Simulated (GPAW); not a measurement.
Crystal: TiC.

```xyz
2
Lattice="0.0000 2.1657 2.1657 2.1657 0.0000 2.1657 2.1657 2.1657 0.0000" Properties=species:S:1:pos:R:3 pbc="T T T"
Ti    0.0000    0.0000    0.0000
C     2.1657    2.1657    2.1657
```

The cell is a database's computed one.

| Quantity | Value |
| --- | --- |
| Program | GPAW 26.7.0 |
| Task | relaxation of cell and atoms |
| Functional | LDA |
| Potentials or basis | the program's PAW data sets (release 1.2.1) made for this functional |
| Cutoff | 800 eV |
| Basis | pw |
| k mesh | 11 × 11 × 11 |
| Occupations | fermi-dirac, width 0.05 eV |
| Spin | no spin polarisation |

At the start: pressure -11.8 GPa; volume 10.16 Å³/atom.

Q: How do energy, volume and symmetry change on relaxing?

A: Over 3 steps the energy falls by 15.8 meV/atom and the volume is 9.69 Å³/atom (-4.6 %); space group Fm-3m (No. 225, to 0.05 Å).

The path:
| step | energy change (eV) | largest force (eV/Å) | pressure (GPa) | volume (Å³) |
| --- | --- | --- | --- | --- |
| 1 | 0.0000 | 0.0000 | -11.84 | 20.32 |
| 2 | -0.0190 | 0.0000 | -7.93 | 19.99 |
| 3 | -0.0316 | 0.0000 | 0.41 | 19.38 |

Final structure:
```
CELL_PARAMETERS angstrom
0.00000 2.13192 2.13192
2.13192 0.00000 2.13192
2.13192 2.13192 0.00000
ATOMIC_POSITIONS crystal
Ti 0.00000 0.00000 0.00000
C 0.50000 0.50000 0.50000
```

Caveat: the real-space grid changes only in steps as the cell moves.

Time and hardware: the LDA cell relaxation behind this (2 atoms in its input) took 50 s of wall time on one thread of Arm Neoverse V1. The host was shared with other jobs.
